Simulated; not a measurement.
**Calculation log, ZnS (P6_3mc) (phonons)**

Method: r²SCAN, all-electron LAPW, scalar-relativistic.

Cell and atoms were relaxed beforehand by PAW with this functional.

Command:

```sh
dft run input.yaml --threads 1 --pin off --max-ram 3072MiB --backend cpu --events-out ev --progress --plain --runs-dir out
```

input.yaml:

```yaml
crystal:
  lattice:
    - [3.80627907217, 0.0, 0.0]
    - [-1.90313953609, 3.29633437039, 0.0]
    - [0.0, 0.0, 6.24635624677]
  atoms:
    - { symbol: Zn, position: [0.333333333333, 0.666666666667, 0.005393104005] }
    - { symbol: Zn, position: [0.666666666667, 0.333333333333, 0.505393104005] }
    - { symbol: S, position: [0.333333333333, 0.666666666667, 0.379606895995] }
    - { symbol: S, position: [0.666666666667, 0.333333333333, 0.879606895995] }
kpoints:
  mp_grid: { grid: [6, 6, 4] }
scf:
  occupations: { method: fixed }
hamiltonian:
  xc: r2scan
  pseudopotentials: { kind: all_electron, lapw: { basis_error: 0.001 } }
phonons:
  supercell: [1, 1, 1]
```

Output:

```
Warning: RAYON_NUM_THREADS=1 ignored (pool sized by the plan → 1); use --threads N
LAPW: plane waves up to 8.947 Å⁻¹, error target 1.0e-3 eV per atom; small_component_spin mean_spin; S in spheres of 1.007 Å, 14 of its electrons in bands, Dirac shells []; Zn in spheres of 1.257 Å, 20 of its electrons in bands, ...
Engine: dft, aarch64-unknown-linux-gnu
Pseudopotentials: kind: all_electron
Pseudopotential: Zn, LAPW, valence charge 20, lapw/all_electron/scalar/gaussian/Zn, Koelling and Harmon's equation, gaussian nucleus
Pseudopotential: S, LAPW, valence charge 14, lapw/all_electron/scalar/gaussian/S, Koelling and Harmon's equation, gaussian nucleus
Functional definition: r2SCAN
  parameter k0 = 0.174
  parameter k1 = 0.065
  parameter a1 = 4.9479
  exchange = r2scan_x(k0 = k0, k1 = k1, a1 = a1)
  correlation = r2scan_c
davidson cushion auto → on  (no smearing: the cushion is to keep the highest requested band from converging to the state above it; pin scf.eigensolver.cushion to override)
Crystal: 4 atoms, lattice volume = 78.372 Å³
Basis set: ecut = 304.9544170469465 eV, 965 PW (Γ), exchange–correlation at level 3
Bands: 41, of which v1, the nominal top of the filled ones, is band 34 counted from 1 (33 counted from 0)
Symmetry: 12 space group operations
k-points: 21 of 144 (time reversal used)
Non-local potential: Zn, projectors of the file, none
Non-local potential: S, projectors of the file, none
Initial density: superposition of atomic densities (chi_scale 0.1, normalization cell, long waves kept (reshape's long-wave potential 0.00 eV rms))
Initial wavefunctions: plane waves of lowest kinetic energy (no species holds an atomic orbital)
Functional: x = r2scan, c = r2scan; τ floored in thin density (d = 2e-4 eV/Å³)
iter 1 solved again at ethr=2.85e-3 eV; its pass at ethr=1.00e-1 eV (dr2=1.93e0 eV) is discarded
[... 66 lines left out ...]
iter 3 solved again at ethr=4.73e-9 eV; its pass at ethr=1.27e-7 eV (dr2=3.21e-6 eV) is discarded
SCF iter   3: F=—  HF=-119499.712803 eV  |F-HF|=—  |Δ(HF+E_count)|=   1.12e-5  Δρ=5.98e-5  dr2=3.21e-6  dr2_τ=3.40e-5  ethr=4.73e-9  ⟨swp⟩=2.0  Hψ=10362  notcnv=0
SCF iter   4: F=—  HF=-119499.712803 eV  |F-HF|=—  |Δ(HF+E_count)|=   6.45e-8  Δρ=3.92e-5  dr2=1.69e-6  dr2_τ=1.87e-5  ethr=4.73e-9  ⟨swp⟩=3.0  Hψ=6364  notcnv=0
SCF iter   5: F=—  HF=-119499.712802 eV  |F-HF|=—  |Δ(HF+E_count)|=   1.04e-6  Δρ=1.79e-5  dr2=3.23e-7  dr2_τ=2.23e-6  ethr=2.48e-9  ⟨swp⟩=3.0  Hψ=5905  notcnv=0
SCF iter   6: F=—  HF=-119499.712802 eV  |F-HF|=—  |Δ(HF+E_count)|=   2.78e-8  Δρ=4.40e-6  dr2=2.00e-8  dr2_τ=8.21e-8  ethr=4.76e-10  ⟨swp⟩=3.0  Hψ=6235  notcnv=0
SCF iter   7: F=—  HF=-119499.712802 eV  |F-HF|=—  |Δ(HF+E_count)|=   4.42e-9  Δρ=7.15e-7  dr2=5.61e-10  dr2_τ=1.09e-9  ethr=2.95e-11  ⟨swp⟩=3.0  Hψ=6297  notcnv=0
SCF iter   8: F=-119499.712802 eV  HF=-119499.712802 eV  |F-HF|=0.00e0  |Δ(HF+E_count)|=  3.20e-10  Δρ=2.05e-7  dr2=4.19e-11  dr2_τ=3.90e-10  ethr=5.47e-12 (applied; sched 1.00e-12)  ⟨swp⟩=2.9  Hψ=5676  notcnv=0
SCF 6 converged in 8 iterations: F = -119499.712802 eV  dr2 = 4.19e-11
SCF converged after 2 iterations
Free energy (F): -119499.713174 eV
Harris-Foulkes:  -119499.713174 eV  (|F-HF|=1.16e-10)
Internal energy: -119499.713174 eV  (E = F + TS)
E sigma→0 (E₀):  -119499.713174 eV
Fermi energy:    7.151713 eV
--- Per-component energies (eV) ---
  E_band       = -3872.398899
  E_kinetic    = 121388.549691
  E_xc         = -5326.820264
  E_electrostatic = -235561.442601  (all electrons and nuclei)
  E_smearing   = -0.000000  (= −TS)
  E_closure    = 0.000000  (closes the sum)
  Σ components = -119499.713174   (vs F -119499.713174, Δ=0.00e0)
  Basis errors (estimates in eV, not in F): energy 5.5e-4 per atom: plane waves 5.0e-4 (2.9e-4 summed), levels above the bands 0.0e0, relativity 5.2e-8, radial functions 4.3e-5, core shells 2.2e-11; eigenvalues (radial functions ...
--- Forces (eV/Å), atoms counted from 1 ---
  atom   1  Zn     0.00000000     0.00000000     0.00077760
  atom   2  Zn    -0.00000000    -0.00000000     0.00077760
  atom   3  S      0.00000000     0.00000000    -0.00077737
  atom   4  S     -0.00000000    -0.00000000    -0.00077737
  max |Σ_I F_I| component: 4.63e-7 eV/Å
--- Phonons: 4 displaced members + reference (amplitude 0.01 Å, Σ member SCF iterations 34) ---
  symmetry images taken by strict's conditions (phonons.symmetry_images: auto; settled by no image being taken that strict refuses)
  ASR residual: 7.564e-4 → 0.000e0 eV/Å²; symmetrization residual: 9.754e-4 eV/Å²
  largest component of a force at the reference: 7.8e-4 eV/Å
  ASR residual per site (eV/Å²): 7.56e-4 7.56e-4 4.03e-4 4.03e-4
  Γ frequencies (cm⁻¹): 0.00 0.00 0.00 71.86 71.86 195.65 271.03 275.63 275.63 282.07 282.07 339.33
  density of states and harmonic sums: on the 19×19×10 q-mesh, interpolated from the force constants of a 1×1×1 supercell (no non-analytic term)
  largest difference from the sums on the solved wave vectors: F 4.20e-1 eV, S 6.79e-4 and C_V 2.58e-4 eV/K
```

Self-consistency was reached.

**Zone-centre phonons**

Harmonic phonons of a crystal by Kohn-Sham DFT at the given cell, standard atomic masses, acoustic sum rule imposed; negative wavenumbers are unstable modes; optical zone-centre levels upwards with Mulliken labels, activity, and the element with most of the kinetic energy.

- Point group: 6mm

```tsv
number	phonon wavenumber (cm⁻¹)	label	infrared	raman	lead element
1	71.9	E2	no	yes	Zn
2	195.6	B1	no	no	Zn
3	271	A1	yes	yes	S
4	275.6	E1	yes	yes	S
5	282.1	E2	no	yes	S
6	339.3	B1	no	no	S
```

Known limits: zone-boundary modes aren't tested; wurtzite ZnS is metastable at ambient conditions; no LO-TO term at the zone centre.

It took 6.8 min on 1 thread of Arm Neoverse V1 (shared host), peak memory 0.57 GiB.
